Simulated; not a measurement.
Input and command of a calculation (plane waves; scalar-relativistic PAW potentials unless the input names others):

```yaml
crystal:
  lattice:
    - [1.7102156913, 0.9873934898, 5.4885016975]
    - [-1.7102156913, 0.9873934898, 5.4885016975]
    - [0.0, -1.9747869795, 5.4885016975]
  atoms:
    - { symbol: Ni, position: [0.0, 0.0, 0.0], spin: 1.62 }
    - { symbol: Cl, position: [0.2538485492, 0.2538485492, 0.2538485492], spin: 0.23 }
    - { symbol: Cl, position: [0.7461514508, 0.7461514508, 0.7461514508], spin: 0.23 }
basis:
  ecutwfc: 420
kpoints:
  mp_grid: { grid: [1, 1, 1] }
hamiltonian:
  xc: pbe
  dispersion: d3bj
scf:
  occupations: { method: gaussian, width: 0.02 }
  max_iter: 75
output:
  forces: true
  eigenvalues: true
  stress: true
magnetization:
  spin_polarized: true
```

```bash
dft run input.yaml --threads 1 --pin off --max-ram 2560MiB --backend cpu --events-out ev --progress --plain --runs-dir out
```

Abridged log:
```
Pseudopotentials: kind: paw
Pseudopotential: Ni, paw, valence charge 18, recommended cutoff 420 eV (normal)
Pseudopotential: Cl, paw, valence charge 7, recommended cutoff 420 eV (normal)
Functional definition: PBE
Crystal: 3 atoms, lattice volume = 55.609 Å³
Basis set: ecut = 420 eV, 1093 PW (Γ), FFT grids on a1−a3, a2−a3, a3, exchange–correlation on 48×48×80 points (8 copies of the dense FFT grid, shifted against one another)
Bands: 22, of which v1, the nominal top of the filled ones, is band 16 counted from 1 (15 counted from 0)
Symmetry: 12 space group operations
Space group: R-3m (ITA 166), of the structure as read, at distance tolerance 3.8e-5 Å
Magnetic group: BNS 166.97 (UNI 1327), of the structure as read, at distance tolerance 3.8e-5 Å
k-points: 1
Initial density: superposition of atomic densities (chi_scale 0.1, normalization cell, long waves kept (reshape's long-wave potential 0.20 eV rms))
Starting moments: Σ|m| = 2.08 μB on 3 of 3 sites
Initial wavefunctions: pseudopotential atomic-orbital guess
Functional: x = pbe(κ = 0.804, μ = 0.21951497), c = pbe(β = 0.06672455)
SCF iter   1: F=—  HF=-7992.514709 eV  |F-HF|=—  |Δ(HF+E_count)|=         —  Δρ=1.88e-1 (↑7.64e-2 ↓1.88e-1) dr2=3.45e1  dr2_m=1.92e0  M=2.000 μB ∫|m|=2.022 μB  β_m=0.30  ethr=3.10e-3  ⟨swp⟩=5.0  Hψ=196  notcnv=0
Mixer restart at iter 1: flushing history
SCF iter   2: F=—  HF=-7993.472687 eV  |F-HF|=—  |Δ(HF+E_count)|=   9.58e-1  Δρ=9.48e-2 (↑7.19e-2 ↓9.48e-2) dr2=8.93e0  dr2_m=2.80e-1  M=2.000 μB ∫|m|=2.081 μB  β_m=0.25  ethr=3.10e-3  ⟨swp⟩=4.0  Hψ=122  notcnv=0  defer=4
SCF iter   3: F=—  HF=-7991.375695 eV  |F-HF|=—  |Δ(HF+E_count)|=    2.10e0  Δρ=3.36e-2 (↑1.66e-2 ↓3.36e-2) dr2=5.84e-1  dr2_m=1.52e-1  M=2.000 μB ∫|m|=2.061 μB  β_m=0.48  ethr=3.10e-3  ⟨swp⟩=3.5  Hψ=107  notcnv=0  defer=4
SCF iter   4: F=—  HF=-7993.557280 eV  |F-HF|=—  |Δ(HF+E_count)|=    2.18e0  Δρ=1.58e-2 (↑1.38e-2 ↓1.58e-2) dr2=2.88e-1  dr2_m=7.31e-3  M=2.000 μB ∫|m|=2.099 μB  β_m=0.47  ethr=1.82e-3  ⟨swp⟩=2.0  Hψ=86  notcnv=0  defer=4
SCF iter   5: F=—  HF=-7993.550092 eV  |F-HF|=—  |Δ(HF+E_count)|=   7.19e-3  Δρ=4.54e-3 (↑4.54e-3 ↓4.32e-3) dr2=2.89e-2  dr2_m=1.45e-3  M=2.000 μB ∫|m|=2.104 μB  β_m=0.62  ethr=9.00e-4  ⟨swp⟩=2.0  Hψ=68  notcnv=0  defer=4
SCF iter   6: F=—  HF=-7993.557572 eV  |F-HF|=—  |Δ(HF+E_count)|=   7.48e-3  Δρ=1.39e-3 (↑1.14e-3 ↓1.39e-3) dr2=2.58e-3  dr2_m=1.73e-4  M=2.000 μB ∫|m|=2.106 μB  β_m=0.57  ethr=9.04e-5  ⟨swp⟩=3.0  Hψ=72  notcnv=0  defer=4
SCF iter   7: F=—  HF=-7993.557901 eV  |F-HF|=—  |Δ(HF+E_count)|=   3.29e-4  Δρ=2.21e-4 (↑1.84e-4 ↓2.21e-4) dr2=1.93e-5  dr2_m=1.53e-5  M=2.000 μB ∫|m|=2.108 μB  β_m=0.57  ethr=8.05e-6  ⟨swp⟩=2.0  Hψ=72  notcnv=0  defer=4
SCF iter   8: F=—  HF=-7993.557927 eV  |F-HF|=—  |Δ(HF+E_count)|=   2.62e-5  Δρ=1.13e-4 (↑1.13e-4 ↓9.23e-5) dr2=1.71e-6  dr2_m=4.46e-6  M=2.000 μB ∫|m|=2.108 μB  β_m=0.77  ethr=6.02e-8  ⟨swp⟩=2.0  Hψ=69  notcnv=0  defer=4
SCF iter   9: F=—  HF=-7993.557941 eV  |F-HF|=—  |Δ(HF+E_count)|=   1.41e-5  Δρ=5.85e-5 (↑4.53e-5 ↓5.85e-5) dr2=4.10e-7  dr2_m=1.20e-6  M=2.000 μB ∫|m|=2.108 μB  β_m=0.86  ethr=5.35e-9  ⟨swp⟩=2.0  Hψ=69  notcnv=0  defer=4
SCF iter  10: F=—  HF=-7993.557942 eV  |F-HF|=—  |Δ(HF+E_count)|=   5.99e-7  Δρ=1.02e-5 (↑9.18e-6 ↓1.02e-5) dr2=4.29e-8  dr2_m=2.71e-8  M=2.000 μB ∫|m|=2.108 μB  β_m=0.85  ethr=1.28e-9  ⟨swp⟩=2.0  Hψ=73  notcnv=0  defer=4
SCF iter  11: F=—  HF=-7993.557942 eV  |F-HF|=—  |Δ(HF+E_count)|=   1.00e-7  Δρ=1.25e-6 (↑9.26e-7 ↓1.25e-6) dr2=9.67e-10  dr2_m=4.26e-10  M=2.000 μB ∫|m|=2.108 μB  β_m=0.85  ethr=1.34e-10  ⟨swp⟩=2.0  Hψ=72  notcnv=0  defer=4
SCF iter  12: F=-7993.557942 eV  HF=-7993.557942 eV  |F-HF|=1.91e-10  |Δ(HF+E_count)|=  7.00e-10  Δρ=6.53e-7 (↑1.26e-7 ↓6.53e-7) dr2=2.15e-10  dr2_m=5.75e-11  M=2.000 μB ∫|m|=2.108 μB  ethr=3.02e-12  ⟨swp⟩=7.5  Hψ=213  notcnv=0
SCF 1 converged in 12 iterations: F = -7993.557942 eV  dr2 = 2.15e-10
SCF converged after 12 iterations
Magnetization: 2.0000 μB (17.0000 up, 15.0000 down)
Absolute magnetization: 2.1076 μB (∫|ρ↑−ρ↓|, with the PAW one-centre terms)
Spin contamination: 0.0040 ħ² per cell (⟨S²⟩ above its minimum at these occupations)
Per-site moments (μB) at R_I (Å): [(1.19241137, 0.97725322), (0.33816959, 0.97725322), (0.33816959, 0.97725322)]
Free energy (F): -7993.557942 eV
Harris-Foulkes:  -7993.557942 eV  (|F-HF|=1.91e-10)
Internal energy: -7993.557942 eV  (E = F + TS)
E sigma→0 (E₀):  -7993.557942 eV
Fermi energy:    7.684183 eV
  E_disp       = -0.779686  (pairwise vdW)
--- Forces (eV/Å), atoms counted from 1 ---
  atom   1  Ni     0.00000000     0.00000000     0.00000000
  atom   2  Cl     0.00000000     0.00000000     0.18985675
  atom   3  Cl     0.00000000     0.00000000    -0.18985675
--- Stress (GPa, compression-positive) ---
       33.545942       0.000000       0.000000
        0.000000      33.545942       0.000000
        0.000000       0.000000      19.917866
  P = ⅓ Tr σ = 29.0033 GPa (290.033 kbar)
```

Q: What is wrong with this input?

A: The fault is one k-point for a small cell (kpoints.mp_grid.grid: [9, 9, 9] → [1, 1, 1], the first being the value of the sound run). Setting it back cures it. The run converged all the same, with an energy at zero smearing 2.6 eV/atom above the reference's, pressure 29.00 GPa, largest force 0.190 eV/Å, gap on the mesh 1.48 eV, so convergence alone doesn't show that an input is right. A reference run on usual settings, whose relaxation ended at this geometry, converged, and the end of its own relaxation has pressure 1.87 GPa, largest force 0.001 eV/Å, gap on the mesh 0.98 eV (its cell was held, or driven to that pressure on purpose).

The run took 1.2 s on 1 thread of Arm Neoverse V1 (shared host), peak memory 0.27 GiB.